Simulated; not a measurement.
Runs of the program on CoO. It takes space group I4/mmm (No. 139, tetragonal). The conventional cell has a = 3.016 Å, b = 3.016 Å, c = 4.214 Å, α = 90.00°, β = 90.00°, γ = 90.00°. Co (site symmetry 4/mmm) is surrounded by 6 O at 2.11 to 2.13 Å. O (site symmetry 4/mmm) is surrounded by 6 Co at 2.11 to 2.13 Å.

| task | level | potentials or basis | spin | U | cell | smearing | driver | double counting | hubbard projectors | points for each segment of the path | gap on the mesh (eV) | pressure (GPa) | moment (μB) |
| --- | --- | --- | --- | --- | --- | --- | --- | --- | --- | --- | --- | --- | --- |
| single point | PBE | built-in PAW | collinear, ferromagnetic start | - | atoms moved at random, drawn with an rms of 0.05 Å | fermi-dirac 0.05 eV | - | - | - | - | none | 0.5 | 2.92 |
| single point | PBE | built-in PAW | collinear, ferromagnetic start | - | as given | fermi-dirac 0.05 eV | - | - | - | - | none | 0.0 | 2.92 |
| single point | PBEsol+D4+U | built-in PAW | collinear, random start | Co d U = 3.5 eV | as given | methfessel-paxton 0.1 eV | chain | amf | ortho-atomic (the default) | - | (a) | -9.9 | 1.00 |
| band structure | PBE+D3(BJ)+U | built-in PAW polarizable | collinear, ferromagnetic start | Co d U = 4.5 eV | as given | methfessel-paxton 0.01 eV | - | fll (the default) | all-electron-atomic | 14 | 1.31 | 60.9 | 3.00 |

Alike in all rows: k mesh 12 × 12 × 12; cutoff (eV) 420.

Question: Estimate the missing entries.

Answer: (a) 0.37.

Caveats: a cell with one magnetic atom can't hold antiferromagnetic order, which such compounds often take; semilocal functionals often make such compounds metallic where correlation or magnetic order opens a gap, which also shifts bond lengths (some runs); the magnetic or orbital state may not be the lowest (some runs); the pressure on the cell as given is tens of GPa (some runs).

A k mesh can miss the band edges.

A gap of «none» marks a metal or a gap under the smearing width.

Wall-clock times with 2 atoms in the input: PBE single point (2 runs), 16 s to 1.8 min each on one thread of Intel Xeon at 2.3 GHz; PBEsol+D4+U single point, 2 min on 2 threads of Arm Neoverse V1; PBE+D3(BJ)+U band structure, 3.4 min on one thread of Arm Neoverse V2. Launch command of the longest: `dft run input.yaml --threads 1 --pin off --max-ram 2560MiB --backend cpu --events-out ev --progress --plain --runs-dir out`. Each time covers all that its run computed. The hosts were shared with other jobs. The program was a development build.
